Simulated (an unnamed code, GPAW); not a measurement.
CdWO$_{4}$: GLLB-SC, run from Python

These are simulated results from GPAW 26.7.0, not measurements. The cell began as a measured structure and was relaxed with r2SCAN in plane waves (unnamed code). All runs are without spin polarisation.

It is monoclinic, P2/c (No. 13); a = 5.035 Å, b = 5.896 Å, c = 5.069 Å, β = 91.2° in the conventional setting, 12.54 Å³ an atom. Cd has 6 O at 2.21–2.41 Å; W has 6 O at 1.79–2.15 Å; O has 2 W at 1.91–2.15 Å and 1 Cd at 2.21 Å; O has 1 W at 1.79 Å and 2 Cd at 2.27–2.41 Å.

GLLB-SC is a model potential. Its fundamental gap is the Kohn-Sham gap plus a derivative discontinuity, which the script evaluates at the band edges among the listed k points. Its total energy isn't variational and serves nothing here.

Input script:

```python
import json
from ase import Atoms
from gpaw import GPAW, PW, FermiDirac

atoms = Atoms(['Cd', 'Cd', 'W', 'W', 'O', 'O', 'O', 'O', 'O', 'O', 'O', 'O'],
              cell=[[5.03528017, 0.0, 0.01142618], [0.0, 5.89578091, 0.0], [-0.11930312, 0.0, 5.06751146]],
              scaled_positions=[[0.5, 0.692557101, 0.25], [0.5, 0.307442899, 0.75], [0.0, 0.17816531, 0.25], [0.0, 0.82183469, 0.75], [0.201577164, 0.095907777, 0.949860062], [0.798422836, 0.095907777, 0.550139938], [0.798422836, 0.904092223, 0.050139938], [0.201577164, 0.904092223, 0.449860062], [0.241747955, 0.369585868, 0.384921248], [0.758252045, 0.369585868, 0.115078752], [0.758252045, 0.630414132, 0.615078752], [0.241747955, 0.630414132, 0.884921248]],
              pbc=True)
calc = GPAW(mode=PW(400), xc='GLLBSC', kpts={'size': (4, 4, 4), 'gamma': True},
            occupations=FermiDirac(0.02), maxiter=100, legacy_gpaw=True, txt='gpaw.txt')
atoms.calc = calc
res = {'energy': atoms.get_potential_energy(force_consistent=True)}
res['electrons'] = calc.get_number_of_electrons()
res['k'] = calc.get_ibz_k_points().tolist()
res['levels'] = [calc.get_eigenvalues(kpt=i).tolist() for i in range(len(res['k']))]
points = [[0.0, 0.0, 0.0], [0.0, 0.5, 0.0], [0.0, 0.5, 0.5], [0.0, 0.0, 0.5], [-0.5, 0.0, 0.5], [-0.5, 0.5, 0.5], [-0.5, 0.5, 0.0], [-0.5, 0.0, 0.0], [0.182292, -0.5, 0.432292], [-0.083333, -0.5, 0.203125]]
bands = calc.fixed_density(kpts=points, symmetry='off', nbands=round(res['electrons']) // 2 + 6, convergence={'bands': -2}, txt='bands.txt')
res['points'] = [bands.get_eigenvalues(kpt=i).tolist() for i in range(len(points))]
homo, lumo = bands.get_homo_lumo()
potential = calc.hamiltonian.xc.response.calculate_discontinuity_potential(homo, lumo)
res['discontinuity'] = bands.hamiltonian.xc.response.calculate_discontinuity(potential)
json.dump(res, open('results.json', 'w'))
print('free energy (eV):', round(res['energy'], 5))
```

Command: `python run.py`.

The log gpaw.txt, trimmed of paths, versions and times, then the last line on the terminal. An iter line gives the energy in eV and the logarithms of the changes of orbitals (plane waves alone) and density (c: converged):

```
___ ___ ___ _ _ _
 |   |   |_  | | | |

 | | | | | . | | | |

 |__ |  _|___|_____|  26.7.0
 |___|_|

Input parameters:
  kpts: {gamma: True,
         size: (4, 4, 4)}
  maxiter: 100
  mode: {ecut: 400.0,
         name: pw}
  occupations: {fixmagmom: False,
                name: fermi-dirac,
                width: 0.02}
  xc: GLLBSC

System changes: positions, numbers, cell, pbc, initial_charges, initial_magmoms

Initialize ...

species:
  Cd:
    name:    Cadmium
    Z:       48.0
    valence: 12
    core:    36
    charge:  0.0  # [|e|]
    compensation charges:
      type: gauss
      rc: 0.38  # [Å]
      lmax: 2
    cutoffs:
      filter: 2.12  # [Å]
      core: 2.62  # [Å]
    projectors
    | kind |    occ | energy [eV] | rcut [Å] |

    |------|--------|-------------|----------|

    |   5s |  2.000 |      -8.047 |    1.191 |

    |   5p |  0.000 |      -3.235 |    1.228 |

    |   4d | 10.000 |     -14.478 |    1.164 |

    |    s |        |      19.165 |    1.191 |

    |    p |        |      23.976 |    1.228 |

    |    d |        |      12.733 |    1.164 |

    Using partial waves for Cd as LCAO basis

  W:
    name:    Tungsten
    Z:       74.0
    valence: 14
    core:    60
    charge:  0.0  # [|e|]
    compensation charges:
      type: gauss
      rc: 0.40  # [Å]
      lmax: 2
    cutoffs:
      filter: 2.36  # [Å]
      core: 2.96  # [Å]
    projectors
    | kind |    occ | energy [eV] | rcut [Å] |

    |------|--------|-------------|----------|

    |   5s |  2.000 |     -80.556 |    1.344 |

    |   6s |  2.000 |      -7.659 |    1.344 |

    |   5p |  6.000 |     -44.785 |    1.355 |

    |   6p |  0.000 |      -2.636 |    1.355 |

    |   5d |  4.000 |      -6.179 |    1.228 |

    |    d |        |      21.032 |    1.228 |

    Using partial waves for W as LCAO basis

  O:
    name:    Oxygen
    Z:       8.0
    valence: 6
    core:    2
    charge:  0.0  # [|e|]
    compensation charges:
      type: gauss
      rc: 0.21  # [Å]
      lmax: 2
    cutoffs:
      filter: 1.17  # [Å]
      core: 0.83  # [Å]
    projectors
    | kind |    occ | energy [eV] | rcut [Å] |

    |------|--------|-------------|----------|

    |   2s |  2.000 |     -28.986 |    0.688 |

    |   2p |  4.000 |     -13.358 |    0.598 |

    |    s |        |      -1.774 |    0.688 |

    |    p |        |      13.853 |    0.598 |

    |    d |        |       0.000 |    0.619 |

    Using partial waves for O as LCAO basis

Reference energy: -1197762.755351  # eV

Spin-paired calculation

Convergence criteria:
 Maximum [total energy] change in last 3 cyles: 0.0005 eV / valence electron
 Maximum integral of absolute [dens]ity change: 0.0001 electrons / valence electron
 Maximum integral of absolute [eigenst]ate change: 4e-08 eV^2 / valence electron
 Maximum number of scf [iter]ations: 100
 (Square brackets indicate name in SCF output, whereas a 'c' in
 the SCF output indicates the quantity has converged.)

Symmetries present (total): 2

  ( 1  0  0)  (-1  0  0)
  ( 0  1  0)  ( 0 -1  0)
  ( 0  0  1)  ( 0  0 -1)

64 k-points: 4 x 4 x 4 Monkhorst-Pack grid + [1/8,1/8,1/8]
36 k-points in the irreducible part of the Brillouin zone
[... 4 lines left out ...]
   3:     0.00000000    0.25000000   -0.25000000          2/64
   4:     0.00000000    0.25000000    0.00000000          2/64
   5:     0.00000000    0.25000000    0.25000000          2/64
   6:     0.00000000    0.25000000    0.50000000          2/64
   7:     0.00000000    0.50000000    0.00000000          1/64
   8:     0.00000000    0.50000000    0.25000000          2/64
   9:     0.00000000    0.50000000    0.50000000          1/64
          ...
  35:     0.50000000    0.50000000    0.50000000          1/64

Wave functions: Plane wave expansion
  Cutoff energy: 400.000 eV
  Number of coefficients (min, max): 2700, 2748
  Pulay-stress correction: 0.000000 eV/Ang^3 (de/decut=0.000000)
  Using FFTW library
  ScaLapack parameters: grid=1x1, blocksize=None
  Wavefunction extrapolation:
    Improved wavefunction reuse through dual PAW basis

Occupation numbers: Fermi-Dirac:
  width: 0.0200  # eV

Eigensolver
   Davidson(niter=2)

Densities:
  Coarse grid: 24*28*24 grid
  Fine grid: 48*56*48 grid
  Total Charge: 0.000000

Density mixing:
  Method: separate
  Backend: msr1
  Linear mixing parameter: 0.05
  old densities: 10
  Width of damping distribution: 1.1
  Damping of long wavelength oscillations: 20

Hamiltonian:
  XC and Coulomb potentials evaluated on a 48*56*48 grid
  Using the GLLBSC Exchange-Correlation functional
  External potential:
    NoExternalPotential

XC parameters: GLLBSC functional being used consists of
  -----------------------------------------------------------------------
  | Weight | Module     | Description                                   |

  -----------------------------------------------------------------------
  |  1.000 | SCREENING  | GGA_X_PBE_SOL with 2 nearest neighbor stencil |

  |  1.000 | RESPONSE   | eps=0.0500 eV                                 |

  |  1.000 | XC         | GGA_C_PBE_SOL with 2 nearest neighbor stencil |

  -----------------------------------------------------------------------

Total number of cores used: 1

Number of atoms: 12
Number of atomic orbitals: 76
Number of bands in calculation: 64
Number of valence electrons: 100
Bands to converge: occupied

... initialized

Initializing position-dependent things.

Density initialized from atomic densities
Creating initial wave functions:
  64 bands from LCAO basis set
Positions:
   0 Cd     2.487814    4.083165    1.272591    ( 0.0000,  0.0000,  0.0000)
   1 Cd     2.428163    1.812616    3.806347    ( 0.0000,  0.0000,  0.0000)
   2 W     -0.029826    1.050424    1.266878    ( 0.0000,  0.0000,  0.0000)
   3 W     -0.089477    4.845357    3.800634    ( 0.0000,  0.0000,  0.0000)
   4 O      0.901676    0.565451    4.815730    ( 0.0000,  0.0000,  0.0000)
   5 O      3.954649    0.565451    2.796963    ( 0.0000,  0.0000,  0.0000)
   6 O      4.014301    5.330330    0.263208    ( 0.0000,  0.0000,  0.0000)
   7 O      0.961328    5.330330    2.281974    ( 0.0000,  0.0000,  0.0000)
   8 O      1.171346    2.178997    1.953355    ( 0.0000,  0.0000,  0.0000)
   9 O      3.804282    2.178997    0.591827    ( 0.0000,  0.0000,  0.0000)
  10 O      3.744631    3.716784    3.125583    ( 0.0000,  0.0000,  0.0000)
  11 O      1.111695    3.716784    4.487111    ( 0.0000,  0.0000,  0.0000)

Unit cell:
           periodic     x           y           z      points  spacing
  1. axis:    yes    5.035280    0.000000    0.011426    24     0.2098
  2. axis:    yes    0.000000    5.895781    0.000000    28     0.2106
  3. axis:    yes   -0.119303    0.000000    5.067511    24     0.2112

  Lengths:   5.035293   5.895781   5.068916
  Angles:   90.000000  91.218634  90.000000

Effective grid spacing dv^(1/3) = 0.2105

iter:   1  -108.085569
iter:   2  -103.577890   -0.81  -0.88
iter:   3   -83.993434   +0.07  -0.90
iter:   4   -78.140627   -0.81  -1.07
iter:   5   -78.131334   -1.54  -1.43
iter:   6   -76.632708   -1.51  -1.64
iter:   7   -76.262603   -2.63  -2.05
iter:   8   -75.472403   -2.28  -2.31
iter:   9   -75.929180   -2.75  -2.24
iter:  10   -76.198046   -2.99  -2.38
iter:  11   -76.086189   -4.18  -2.97
iter:  12   -76.096739   -4.28  -3.27
iter:  13   -76.097696c  -5.16  -3.57
iter:  14   -76.098026c  -5.90  -3.99
iter:  15   -76.087653c  -5.73  -4.22c
iter:  16   -76.097391c  -6.28  -4.14c
iter:  17   -76.097916c  -7.32  -4.44c
iter:  18   -76.097945c  -7.53c -4.59c

Converged after 18 iterations.

Energy contributions relative to reference atoms: (reference = -1197762.755351)

Kinetic:        +95.644691
Potential:      -85.469875
External:        +0.000000
XC:             -86.345116
Entropy (-ST):   +0.000000
Local:           +0.072356
SIC:             +0.000000
--------------------------
Free energy:    -76.097945
Extrapolated:   -76.097945

GLLBSC response reference energy: 2.06009 eV (from HOMO)

Showing only first 2 kpts
 Kpt  Band  Eigenvalues  Occupancy
  0    48      1.64823    2.00000
  0    49      1.85789    2.00000
  0    50      6.21822    0.00000
  0    51      6.61505    0.00000

  1    48      1.75747    2.00000
  1    49      2.02858    2.00000
  1    50      6.25859    0.00000
  1    51      6.37142    0.00000

Fermi level: 4.33950

Gap: 3.843 eV
Transition (v -> c):
  (s=0, k=3, n=49, [0.00, 0.25, -0.25]) -> (s=0, k=7, n=50, [0.00, 0.50, 0.00])
Direct/indirect transitions are different
Direct gap: 3.869 eV
Transition at: (s=0, k=7, n=49, [0.00, 0.50, 0.00])

free energy (eV): -76.09794
```

The gap in the log is over the mesh alone; results.json adds the listed points. GLLB-SC gives a gap of 4.87 eV (3.787 eV Kohn-Sham over the listed points plus 1.087 eV discontinuity). On the same cell, plane-wave PBE (unnamed code, 6×4×6 k points and the special points) gives a gap of 3.02 eV and r2SCAN a gap of 3.40 eV; on shared hosts these took about 34 and 67 core-seconds on the 12-atom cell. Spin-orbit coupling, left out in all these runs, can cut or reorder the gap by tenths of an eV, up to about 1 eV with Pb or Bi.

Spin-orbit coupling is left out, which matters wherever the heavy atoms make up the band edges.
